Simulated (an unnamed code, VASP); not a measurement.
TiB in VASP and in the unnamed code

```
Ti B
1.0
     0.00000    2.10100    2.10100
     2.10100    0.00000    2.10100
     2.10100    2.10100    0.00000
Ti B
1 1
Cartesian
  3.1515 3.1515 3.1515
  0.0000 0.0000 0.0000
```

Alike in both runs: task electric field gradients; functional LDA; k mesh 13 × 13 × 13; occupations fermi-dirac, width 0.05 eV; no spin polarisation.

```csv
,VASP,unnamed code
version,VASP 6.6.1,unnamed code
potentials or method,"VASP PAW LDA potentials, release 64 (Ti_sv, B)","PAW with the unnamed code's default frozen-core files, scalar-relativistic"
plane-wave cutoff (eV),520,420
valence electrons in the cell,15,15
```

```tsv
	VASP	unnamed code	unnamed code less VASP
Vzz of the field gradient on the site that differs most (V/Å²)	0.0	0.0	0.00
```

Cost of the runs:

|  | VASP | unnamed code |
| --- | --- | --- |
| wall time | not given | 21 s |
| run on | 1 core | 1 thread |
| processor | Intel Xeon Platinum 8375C (Ice Lake) | Arm Neoverse V1 |
| launch command | `mpirun -np 1 vasp_std > vasp.out` | `dft run input.yaml --threads 1 --pin off --max-ram 3072MiB --backend cpu --events-out ev --progress --plain --runs-dir out` |

Each run was timed once on a host shared with other jobs, which can slow it. A time includes anything else that the run computed. The unnamed code was a development build. These times show the scale of the cost.
